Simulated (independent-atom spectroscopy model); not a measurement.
**Rb₃SiF₇: calculated X-ray and electron spectroscopy data**

Density 3.845 g/cm³ (from a DFT-relaxed cell); formula mass 418 g/mol; mass fractions Rb 61.4 %, Si 6.7 %, F 31.9 %.

**X-ray fluorescence.** Simulated primary fluorescence of a thick homogeneous sample (Sherman equation, xraylib cascade cross sections); no secondary enhancement or detector response. Only a fixed set of main lines is modelled (Kα, Kβ; from Sc Lℓ, Lη, Lα, Lβ1-4,6,15, Lγ1-3; from Gd Mα and Mβ, which are rough), and Siegbahn partners within 80 eV are merged at their weighted mean. Lines under 1 keV or 0.3 % are left out.

Conditions: 15 keV photons, incidence 45°, take-off 45° from the surface.

| energy (keV) | assignment | relative intensity | depth (μm) |
| --- | --- | --- | --- |
| 1.482 | Rb Lℓ | 2.9 | 1.3 |
| 1.542 | Rb Lη | 1.3 | 1.4 |
| 1.694 | Rb Lα1,2 | 100.0 | 1.8 |
| 1.740 | Si Kα1,2 | 25.2 | 1.9 |
| 1.752 | Rb Lβ1 | 52.2 | 1.9 |
| 1.775 | Rb Lβ6 | 0.62 | 2.0 |
| 1.823 | Rb Lβ3,4 | 7.5 | 0.81 |
| 1.836 | Si Kβ1,3 | 0.31 | 0.83 |
| 2.051 | Rb Lγ2,3 | 0.78 | 0.76 |

The depth is the 1/e sampling depth of each line in this geometry.

**Photoelectron survey.** Simulated survey. Each area is atoms × Dirac-Hartree-Slater cross section × dipole angular factor (unpolarised light) × TPP-2M mean free path, with flat transmission and tabulated elemental binding energies, so there are no chemical shifts. The TPP-2M gap parameter is set to 0, which shortens the paths if the solid is an insulator. At this photon energy non-dipole terms are ignored and TPP-2M is extrapolated. Listed are full shells bound by more than 14 eV, with kinetic energy above 150 eV and area above 1 % of the strongest (a doublet is listed only if both partners pass the cuts on binding and kinetic energy, and then whole if its stronger partner passes 1 %); Auger lines and the 2s levels of N, O and F are left out, and shallow levels are bands in real solids.

Conditions: photon energy 5414.7 eV, 60° between source and analyser.

Peaks as binding energy (eV) (assignment, relative intensity): 15.3 (Rb 4p3/2, 1.9), 16.3 (Rb 4p1/2, 1.1), 30.5 (Rb 4s, 2.4), 112.0 (Rb 3d5/2, 2.7), 113.0 (Rb 3d3/2, 1.9), 149.7 (Si 2s, 1.5), 239.1 (Rb 3p3/2, 18.0), 248.7 (Rb 3p1/2, 9.8), 326.7 (Rb 3s, 17.1), 685.4 (F 1s, 28.8), 1804.0 (Rb 2p3/2, 100.0), 1839.0 (Si 1s, 18.3), 1864.0 (Rb 2p1/2, 54.0), 2065.0 (Rb 2s, 70.7).

**X-ray optical constants.** Computed refractive index n = 1 − δ + iβ (Henke tables, independent atoms, no near-edge structure). The attenuation length counts photoabsorption alone, and no critical angle is given where β exceeds 0.3 δ.

```
hν (eV)          δ          β  attenuation length (μm)  critical angle (°)
  91.84  3.029e-02  1.488e-02                   0.0722                   –
    173  8.893e-03  7.769e-03                   0.0734                   –
 1486.7  2.785e-04  3.696e-05                     1.80                1.35
   1740  1.836e-04  2.077e-05                     2.73                1.10
 2293.2  1.279e-04  3.339e-05                     1.29               0.916
   2890  8.551e-05  1.481e-05                     2.31               0.749
 2984.3  8.050e-05  1.319e-05                     2.51               0.727
 4510.8  3.575e-05  2.891e-06                     7.56               0.484
 5414.7  2.473e-05  1.457e-06                     12.5               0.403
   9210  8.412e-06  1.948e-07                     55.0               0.235
  28100  9.143e-07  1.954e-08                      180              0.0775
```

The total electron density is 1.04 per Å³.

**Photon attenuation.** Computed as the mass-weighted sum of elemental attenuation coefficients from the Elam tables.

| hν (keV) | μ/ρ (cm²/g) | half-value layer (mm) | photo (%) | coherent (%) | incoherent (%) |
| --- | --- | --- | --- | --- | --- |
| 5 | 267.2 | 0.00675 | 99.1 | 0.9 | 0.0 |
| 6.69 | 121.2 | 0.0149 | 98.3 | 1.6 | 0.1 |
| 10 | 40.31 | 0.0447 | 96.5 | 3.3 | 0.2 |
| 40 | 5.732 | 0.315 | 94.2 | 3.5 | 2.3 |
| 50 | 3.121 | 0.578 | 91.3 | 4.4 | 4.2 |
| 80 | 0.9119 | 1.98 | 79.0 | 6.8 | 14.2 |
| 122.1 | 0.3554 | 5.07 | 57.6 | 8.2 | 34.2 |
| 142 | 0.2702 | 6.67 | 48.3 | 8.2 | 43.5 |
| 223 | 0.1479 | 12.2 | 23.1 | 6.4 | 70.5 |
| 300 | 0.1145 | 15.7 | 12.7 | 4.7 | 82.7 |
